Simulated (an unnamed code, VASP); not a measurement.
## HCl: VASP beside the unnamed code

```xyz
2
Lattice="0.0000 2.9739 2.3196 2.9739 0.0000 2.3196 2.9739 2.9739 0.0000" Properties=species:S:1:pos:R:3 pbc="T T T"
H     0.0000    0.0000    0.0000
Cl    2.9739    2.9739    2.3196
```

Alike in both runs: task single point; functional PBE; dispersion D3(BJ); k mesh 16 × 16 × 16; occupations gaussian, width 0.15 eV; no spin polarisation.

|  | VASP | unnamed code |
| --- | --- | --- |
| version | VASP 6.6.1 | unnamed code |
| potentials or method | VASP PAW PBE potentials, release 64 (H, Cl) | scalar-relativistic, plane waves, PAW |
| plane-wave cutoff (eV) | 520 | 420 |
| valence electrons in the cell | 8 | 8 |

```csv
,VASP,unnamed code,unnamed code less VASP
gap on the k mesh at the Fermi level (eV),none,none,-
pressure (GPa),-10.2,-10.1,+0.06
largest component of the traceless stress (GPa),12.79,12.75,-0.042
```

A gap of «none» marks a metal or a gap that the smearing closes. With one functional, cell and mesh, what is left measures potentials, basis and numerics.

Caveats: pairwise dispersion overbinds metals, which lowers pressure and volume.

Cost of the runs:

- unnamed code: 5.9 s of wall time on 1 thread (processor not recorded), started by `dft run input.yaml --threads 1 --pin off --max-ram 1228MiB --backend cpu --events-out ev --progress --plain --runs-dir out`.

Each run was timed once on a host shared with other jobs, which can slow it. A time includes anything else that the run computed. The unnamed code was a development build.
